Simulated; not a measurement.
Crystal: Ga2O3.

```xyz
10
Lattice="2.4912 1.4383 4.4777 -2.4912 1.4383 4.4777 0.0000 -2.8766 4.4777" Properties=species:S:1:pos:R:3 pbc="T T T"
Ga   -0.1133   -0.2406    5.0799
Ga   -0.1917    0.0868    2.0298
Ga   -0.0264    0.1613    8.6532
Ga   -0.1216   -0.0812   11.3591
O    -0.9106    1.4238    7.9220
O    -0.6266   -1.3817    7.7772
O     1.9229    0.0227    7.7991
O     1.2094   -1.4858    5.6112
O     0.8079    1.6047    5.3905
O    -1.9499   -0.1102    5.5432
```

* Program: an electronic-structure code
* Task: relaxation of cell and atoms
* Functional: PBEsol
* Potentials or basis: built-in PAW
* Cutoff: 420 eV (not typed: the program's choice for these potentials)
* k mesh: 7 × 7 × 7
* Occupations: fermi-dirac, width 0.05 eV
* Spin: no spin polarisation

At the start: volume 9.63 Å³/atom.

Question: Where does the relaxation end?

Answer: It ends after 9 steps and the volume is 9.71 Å³/atom (+0.8 %); space group R-3c (No. 167, to 0.05 Å).

Step by step:
```csv
step,energy change (eV),largest force (eV/Å),volume (Å³)
1,0.0000,6.5023,96.27
2,-2.2894,3.6516,98.77
3,-3.3602,1.1587,95.75
4,-3.5011,0.0671,97.08
5,-3.5027,0.0069,97.03
6,-3.5027,0.0006,97.03
7,-3.5075,0.0007,97.03
8,-3.5073,0.0001,97.07
9,-3.5074,0.0001,97.07
```

Final structure:
```
Ga O
1.0
     2.50015    1.44346    4.48287
    -2.50018    1.44345    4.48289
    -0.00002   -2.88696    4.48290
Ga O
4 6
Direct
  0.35570 0.35570 0.35570
  0.14430 0.14430 0.14430
  0.64430 0.64430 0.64430
  0.85570 0.85570 0.85570
  0.55279 0.94721 0.25000
  0.25000 0.55279 0.94721
  0.94722 0.25000 0.55278
  0.44722 0.05279 0.75000
  0.75000 0.44721 0.05278
  0.05278 0.75000 0.44722
```

Caveat: the plane-wave basis is chosen anew once the cell has moved, so the energies of steps on either side of that aren't comparable; the pressure holds a Pulay correction of +0.9 GPa for the finite cutoff; the PAW data sets come from PBE, with cores solved anew for the run's functional, which leaves a small shift of forces and pressure.

Cost: the PBEsol cell relaxation behind this (10 atoms in its input) took 4 min (wall time) on 4 threads of Arm Neoverse V2, with a peak memory of 0.98 GiB. The command was `dft run input.yaml --threads 4 --pin off --max-ram 11264MiB --backend cpu --events-out ev --progress --plain --runs-dir out`. The host was shared with other jobs. The program was a development build.
